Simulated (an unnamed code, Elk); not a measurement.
Convergence of Os

```yaml
crystal:
  lattice:
    - [0.00000, 1.94500, 1.94500]
    - [1.94500, 0.00000, 1.94500]
    - [1.94500, 1.94500, 0.00000]
  atoms:
    - { symbol: Os, position: [0.00000, 0.00000, 0.00000] }
```

The geometry is COD entry 1534943, unchecked; take it as a test cell.

Spin–orbit coupling is left out, though it moves levels of the heavy atoms by tenths of an eV or more.

Sphere radii of the base run: Os 2.39 bohr.

Level of theory: DFT, PBE, all-electron APW+lo, Dirac cores, scalar-relativistic bands (Elk 11.2.3 with local patches).

Settings: a Γ-centred 13×13×13 k mesh, Fermi–Dirac smearing of 0.0816 eV, R·Kmax = 8 on the mean sphere radius, lmax = 10, no spin polarisation; the unnamed code's LAPW agrees with Elk's plain run of this crystal in finding no gap (where the two part, Elk's levels and gaps are left out). One setting is then changed at a time.

```
   nrmtscf  free energy less the base's (meV/atom)  Os 1s below the Fermi level (eV)  charge in the sphere of Os (e)  loops  basis size at Γ
2.0 (base)                                     0.0                          73766.72                          73.894     17               98
       0.5                                       ?                          73766.72                          73.896     18               98
       1.0                                     0.1                          73766.72                          73.894     17               98
       1.5                                     0.0                          73766.72                          73.894     17               98
       3.0                                     0.0                          73766.72                          73.894     17               98
```

Q: What belongs in the row "0.5", column "free energy less the base's (meV/atom)"?

A: 2.2.

Wall-clock times: unnamed code, 21 s, on one thread. The unnamed code was a development build.
